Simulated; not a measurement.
A relaxation computed with an electronic-structure code, from input to last step.

```yaml
crystal:
  lattice:
    - [0.5139851947, 3.7661173103, -5.7702661416]
    - [-0.3939493847, 3.5889386595, 5.6411420945]
    - [6.0271393396, 0.1074109738, -0.5920905406]
  atoms:
    - { symbol: Ti, position: [0.0244629836, 0.3418947141, 0.6744924032] }
    - { symbol: Ti, position: [0.3092181975, 0.7835325599, 0.5873215509] }
    - { symbol: Si, position: [0.9516644452, 0.5672640326, 0.4095640347] }
    - { symbol: Ti, position: [0.625155226, 0.1861303646, 0.4267065776] }
    - { symbol: Si, position: [0.9871139182, 0.9637073352, 0.8201343746] }
    - { symbol: Si, position: [0.3609468441, 0.2049067893, 0.8365333204] }
    - { symbol: Ti, position: [0.0330490231, 0.2223085065, 0.1715734968] }
    - { symbol: Si, position: [0.5717949155, 0.8265303547, 0.1852223245] }
    - { symbol: Ti, position: [0.7078212211, 0.5795854145, 0.7700755392] }
    - { symbol: Si, position: [0.2146897218, 0.0967582621, 0.451477421] }
    - { symbol: Ti, position: [0.4561016454, 0.4225823946, 0.2317062132] }
    - { symbol: Si, position: [0.7777346878, 0.9010230502, 0.4897659677] }
    - { symbol: Si, position: [0.3373903476, 0.5715721996, 0.9108729299] }
    - { symbol: Ti, position: [0.6328144638, 0.0525520815, 0.8716877792] }
    - { symbol: Si, position: [0.8274389658, 0.4380305507, 0.0624457638] }
    - { symbol: Ti, position: [0.1801383085, 0.847204461, 0.092677911] }
  symmetry: { detect: false }
basis:
  ecutwfc: 420
kpoints:
  mp_grid: { grid: [4, 4, 4] }
hamiltonian:
  xc: pbe
scf:
  occupations: { method: gaussian, width: 0.1 }
  lower_state_search: "off"
output:
  forces: true
  stress: true
  eigenvalues: true
relax:
  adjacent_minimum: "off"
  f_tol: 0.04
  max_steps: 25
  cell: { stress_tol: 0.3 }
```

```bash
dft run input.yaml --threads 4 --pin off --max-ram 9216MiB --backend cpu --events-out ev --progress --plain --runs-dir out
```

These are results of DFT PBE, scalar-relativistic, plane waves, PAW, not measurements.

Of 6 frames 5 are shown, positions in Å and forces in eV/Å; the SCF threshold varies from step to step. Steps run on the plane waves of an earlier cell, with a Pulay correction in the pressure. The basis is chosen afresh for the last frame, the zero of the energies, and at times for earlier ones too; energy and pressure can step there, also at an unchanged geometry. Where two frames share a geometry here, they differ by under 2 meV/atom and 0.3 GPa. The mark taken_back stands on steps that the optimiser undid.

```xyz
16
Lattice="0.5140 3.7661 -5.7703 -0.3939 3.5889 5.6411 6.0271 0.1074 -0.5921" Properties=species:S:1:pos:R:3:forces:R:3 pbc="T T T" step=1 free_energy_over_end_meV_per_atom=3.30 pressure_GPa=0.09
Ti    3.9431    1.3916    1.3882    0.0714    0.0971   -0.0874
Ti    3.3901    4.0397    2.2880   -0.0908    0.0127   -0.0558
Si    2.7342    5.6639   -2.5338    0.0082    0.0530    0.0487
Ti    2.8198    3.0683   -2.8100    0.0694    0.0001   -0.0108
Si    5.0708    7.2644   -0.7451   -0.0331   -0.0072    0.0441
Si    5.1467    2.1846   -1.4222   -0.1174    0.0162    0.0411
Ti    0.9635    0.9407    0.9618   -0.0554    0.0167    0.0395
Si    1.0846    5.1397    1.2535   -0.0627   -0.0434   -0.0028
Ti    4.7768    4.8285   -1.2707    0.0598   -0.0143    0.1109
Si    2.7933    1.2043   -0.9603   -0.0050   -0.0487    0.0440
Ti    1.4645    3.2592   -0.3852    0.0374   -0.0578   -0.0189
Si    2.9967    6.2154    0.3051   -0.0181    0.0410   -0.0871
Si    5.4382    3.4198    0.7382   -0.0257   -0.0393    0.0282
Ti    5.5583    2.6655   -3.8712    0.0458    0.0458   -0.0986
Si    0.6291    4.6950   -2.3405   -0.0125   -0.0038   -0.0012
Ti    0.3174    3.7289    3.6849    0.1287   -0.0681    0.0063
16
Lattice="0.5216 3.8136 -5.7432 -0.4071 3.5922 5.5865 6.0336 0.1056 -0.5988" Properties=species:S:1:pos:R:3:forces:R:3 pbc="T T T" step=2 free_energy_over_end_meV_per_atom=1.50 pressure_GPa=-0.08
Ti    3.9615    1.4108    1.3636   -0.0071   -0.0139    0.0063
Ti    3.3570    4.0566    2.2249    0.0494    0.0691   -0.0341
Si    2.7491    5.7090   -2.5301    0.0397    0.0335    0.0701
Ti    2.8362    3.1009   -2.8051   -0.0108    0.0119   -0.0182
Si    5.0608    7.3166   -0.7825   -0.0008   -0.0065   -0.0128
Si    5.1374    2.1947   -1.4310   -0.0537    0.0081    0.0115
Ti    0.9515    0.9477    0.9535    0.0370    0.0453    0.0072
Si    1.0714    5.1683    1.2124   -0.0964   -0.0527   -0.0143
Ti    4.7938    4.8627   -1.2664    0.0488   -0.0194    0.0118
Si    2.7961    1.2115   -0.9607    0.0709   -0.0162   -0.0155
Ti    1.4638    3.2617   -0.3954   -0.0186   -0.0490    0.0511
Si    2.9776    6.2654    0.2557    0.0193    0.0516   -0.0829
Si    5.4413    3.4335    0.7192   -0.0374   -0.0011    0.0240
Ti    5.5680    2.7059   -3.8776    0.0103    0.0009    0.0080
Si    0.6423    4.7340   -2.3290   -0.0090   -0.0428    0.0340
Ti    0.3262    3.7216    3.6554   -0.0416   -0.0188   -0.0463
16
Lattice="0.5463 3.8636 -5.7268 -0.4175 3.5876 5.5372 6.0231 0.1206 -0.6150" Properties=species:S:1:pos:R:3:forces:R:3 pbc="T T T" step=3 free_energy_over_end_meV_per_atom=0.45 pressure_GPa=0.08
Ti    3.9612    1.4296    1.3411   -0.0086   -0.0511    0.0478
Ti    3.3407    4.0914    2.1574    0.0037    0.0221   -0.0099
Si    2.7812    5.7704   -2.5268    0.0055    0.0208    0.0415
Ti    2.8437    3.1430   -2.8152   -0.0284    0.0019   -0.0182
Si    5.0679    7.3742   -0.8319    0.0413   -0.0187   -0.0130
Si    5.1162    2.2166   -1.4471    0.0115    0.0097   -0.0417
Ti    0.9536    0.9616    0.9466    0.0203    0.0385   -0.0037
Si    1.0548    5.1903    1.1637    0.0006   -0.0212   -0.0638
Ti    4.8201    4.9041   -1.2793   -0.0018   -0.0056   -0.0450
Si    2.8034    1.2222   -0.9776    0.0434    0.0030   -0.0466
Ti    1.4643    3.2578   -0.4028   -0.0752   -0.0017    0.0622
Si    2.9671    6.3234    0.1887   -0.0126    0.0220   -0.0011
Si    5.4256    3.4532    0.6869   -0.0209    0.0059    0.0049
Ti    5.5690    2.7607   -3.8864    0.0261    0.0303    0.0474
Si    0.6751    4.7688   -2.3207    0.0328   -0.0434    0.0290
Ti    0.3219    3.7166    3.6167   -0.0378   -0.0123    0.0102
16
Lattice="0.5580 3.9138 -5.7381 -0.4213 3.5343 5.4827 6.0224 0.1321 -0.6218" Properties=species:S:1:pos:R:3:forces:R:3 pbc="T T T" step=4 free_energy_over_end_meV_per_atom=1.39 pressure_GPa=0.72 taken_back
Ti    3.9795    1.4181    1.3404   -0.0512   -0.0224    0.0316
Ti    3.3036    4.0777    2.0639    0.0393    0.0544   -0.0432
Si    2.7996    5.8196   -2.5579    0.0692   -0.0912    0.0890
Ti    2.8285    3.1588   -2.8406   -0.0230    0.0264    0.0825
Si    5.1185    7.3667   -0.8798   -0.0153   -0.0889   -0.0417
Si    5.0807    2.2095   -1.4677    0.0027   -0.0171   -0.1219
Ti    0.9662    0.9641    0.9677    0.0588    0.1060   -0.1133
Si    1.0622    5.2269    1.0024   -0.1032   -0.0946    0.0596
Ti    4.8185    4.9017   -1.3238    0.0109    0.0256   -0.0333
Si    2.8203    1.2120   -1.0017   -0.0698    0.0631    0.1229
Ti    1.3971    3.1996   -0.4399    0.2073   -0.0125    0.0493
Si    3.0099    6.3771    0.1339    0.0453   -0.0006   -0.0875
Si    5.4107    3.4799    0.6466   -0.0233   -0.0794    0.1562
Ti    5.6032    2.7911   -3.8836   -0.0462    0.0383    0.0243
Si    0.7098    4.7779   -2.3029   -0.0082    0.0805   -0.1294
Ti    0.3133    3.6703    3.5753   -0.0933    0.0124   -0.0453
16
Lattice="0.5593 3.8992 -5.7381 -0.4250 3.5694 5.5145 6.0255 0.1278 -0.6254" Properties=species:S:1:pos:R:3:forces:R:3 pbc="T T T" step=6 free_energy_over_end_meV_per_atom=0.00 pressure_GPa=-0.12
Ti    3.9654    1.4215    1.3450    0.0037   -0.0100   -0.0036
Ti    3.3161    4.1010    2.1031    0.0145   -0.0021    0.0144
Si    2.8047    5.8090   -2.5306   -0.0070   -0.0049    0.0084
Ti    2.8336    3.1612   -2.8357    0.0150   -0.0097   -0.0161
Si    5.1011    7.3875   -0.8655   -0.0011    0.0159    0.0084
Si    5.1046    2.2189   -1.4765    0.0029   -0.0219   -0.0099
Ti    0.9634    0.9804    0.9517    0.0130   -0.0033    0.0283
Si    1.0454    5.2120    1.0860    0.0074   -0.0099    0.0105
Ti    4.8382    4.9140   -1.3090   -0.0205    0.0228    0.0015
Si    2.8146    1.2267   -0.9938    0.0125    0.0210   -0.0013
Ti    1.4386    3.2404   -0.4160   -0.0126   -0.0167   -0.0192
Si    2.9836    6.3671    0.1499    0.0044    0.0082    0.0092
Si    5.4100    3.4645    0.6661   -0.0094   -0.0158   -0.0197
Ti    5.5913    2.7938   -3.8959   -0.0015    0.0137    0.0087
Si    0.7053    4.7855   -2.3196   -0.0207   -0.0032   -0.0134
Ti    0.3126    3.6977    3.5982   -0.0004    0.0161   -0.0060
```

The run took 4.1 min on 4 threads of Intel(R) Xeon(R) Processor @ 2.50GHz (Skylake/Cascade Lake), with other jobs on the host, peak memory 1.1 GiB.

The k mesh is coarse.